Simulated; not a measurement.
TiSe, 4 atoms in the cell. The typed cell holds 4 atoms: a = 3.559 Å, b = 3.559 Å, c = 6.220 Å, α = 90.00°, β = 90.00°, γ = 120.00°.  The cell isn't the ideal one: atoms moved at random, drawn with an rms of 0.05 Å.

| Item | Value |
| --- | --- |
| Program | unnamed code |
| Task | single point |
| Functional | PBE |
| Potentials or basis | all-electron LAPW, scalar-relativistic |
| Cutoff | 279 eV (chosen from the basis error) |
| Basis error allowed | 0.001 eV/atom |
| k mesh | 9 × 9 × 5 |
| Occupations | fermi-dirac, width 0.05 eV |
| Spin | no spin polarisation |

Potentials or basis: all-electron LAPW, scalar-relativistic.

Run with:

```bash
$ dft run input.yaml --threads 2 --pin off --max-ram 6144MiB --backend cpu --events-out ev --progress --plain --runs-dir out
```

Hardware: 2 threads of Arm Neoverse V1, with other jobs on the host.

Task: Estimate the wall time of this run.

Result: Run time: 3.7 min on 2 threads of Arm Neoverse V1 (shared host), peak memory 1.2 GiB. Counts: scf iterations 12, plane waves 713, k points 203, bands 44.
